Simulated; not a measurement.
YbCd2Sb2:

```
Yb Sb Cd
1.0
     4.71767    0.00000    0.00000
    -2.35883    4.08562    0.00000
     0.00000    0.00000    7.60411
Yb Sb Cd
1 2 2
Direct
  0.00000 0.00000 0.00000
  0.66667 0.33333 0.23355
  0.33333 0.66667 0.76645
  0.66667 0.33333 0.63193
  0.33333 0.66667 0.36807
```

The cell comes from a database or a generator and needn't be the stable form of this composition.

| Item | Value |
| --- | --- |
| Program | unnamed code |
| Task | single point |
| Functional | PBE |
| Potentials or basis | built-in PAW |
| Cutoff | 420 eV (not typed: the program's choice for these potentials) |
| k mesh | 7 × 7 × 4 |
| Occupations | fermi-dirac, width 0.05 eV |
| Spin | collinear spin, ferromagnetic start |
| Starting moments | [1.0, 0.0, 0.0, 0.0, 0.0] μB |

On this cell: pressure -0.2 GPa; largest force 0.034 eV/Å; net moment 0.00 μB per cell; band gap on the k mesh none (metal or under the smearing width).

The same run follows on a disturbed copy (atoms moved at random, drawn with an rms of 0.05 Å):

```
Yb Sb Cd
1.0
     4.71767    0.00000    0.00000
    -2.35883    4.08562    0.00000
     0.00000    0.00000    7.60411
Yb Sb Cd
1 2 2
Cartesian
  -0.0300 -0.0231 0.0106
  2.3710 1.3709 1.7811
  -0.0071 2.7173 5.8268
  2.3368 1.3522 4.8337
  0.0145 2.6840 2.8098
```

Task: What does the disturbed cell give?

Result: The energy (extrapolated to zero smearing) moves by +1.4 meV/atom; pressure -0.1 GPa; largest force 0.166 eV/Å; net moment 0.00 μB per cell; band gap on the k mesh none (metal or under the smearing width).

Forces in eV/Å, atoms in the order of the input:
```
Yb   0.066  0.046  0.005
Sb  -0.032 -0.163 -0.007
Sb  -0.064 -0.015  0.083
Cd   0.053 -0.006 -0.073
Cd  -0.023  0.137 -0.008
```

Stress tensor (GPa, compression positive):
```
 0.36 -0.11 -0.08
-0.11  0.04  0.09
-0.08  0.09 -0.71
```

Caveats: spin-orbit coupling is left out, which moves the levels of the heavy elements; without U or exact exchange the f levels are misplaced, which can close gaps and shift moments and volumes; the starting moments weren't kept.

Of two timed runs behind this (PBE single point; inputs of 5 atoms), the shorter took 27 s of wall time and the longer 3 min, on 2 threads of Arm Neoverse V1. Launch command: `dft run input.yaml --threads 2 --pin off --max-ram 5120MiB --backend cpu --events-out ev --progress --plain --runs-dir out`. The hosts were shared with other jobs. The program was a development build.
